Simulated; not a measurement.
**Cr: the effect of functional**

Cr:

```xyz
2
Lattice="2.7140 0.0000 0.0000 -1.3570 2.3504 0.0000 0.0000 0.0000 4.4100" Properties=species:S:1:pos:R:3 pbc="T T T"
Cr    1.3570    0.7835    3.3075
Cr    0.0000    1.5669    1.1025
```

This isn't the form of Cr at room conditions, which is bcc.

Alike in all runs:

| Quantity | Value |
| --- | --- |
| Program | unnamed code |
| Task | band structure |
| Potentials or basis | all-electron LAPW, scalar-relativistic |
| Basis error allowed | 0.001 eV/atom |
| k mesh | 11 × 11 × 6 |
| Occupations | fermi-dirac, width 0.05 eV |
| Spin | collinear spin, ferromagnetic start |
| Starting moments | [3.0, 3.0] μB |

```tsv
functional	cutoff	pressure (GPa)	moment (μB)
PBE	255 eV (chosen from the basis error)	-25.5	1.73
LDA	254 eV (chosen from the basis error)	-38.3	1.10
PBEsol	255 eV (chosen from the basis error)	?	?
```

Question: What does the run with functional PBEsol give?

Answer: Pressure -32.1 GPa; moment 1.65 μB.

Caveats: the pressure on the cell as given is tens of GPa (some runs).

Wall-clock times with 2 atoms in the input: LDA band structure, 14 s; PBEsol band structure, 26 s; PBE band structure, 33 s. They ran on 2 threads of AMD EPYC 7R43 (Zen 3). This isn't a like-for-like benchmark. The hosts were shared, so the times are rough. The program was a development build.
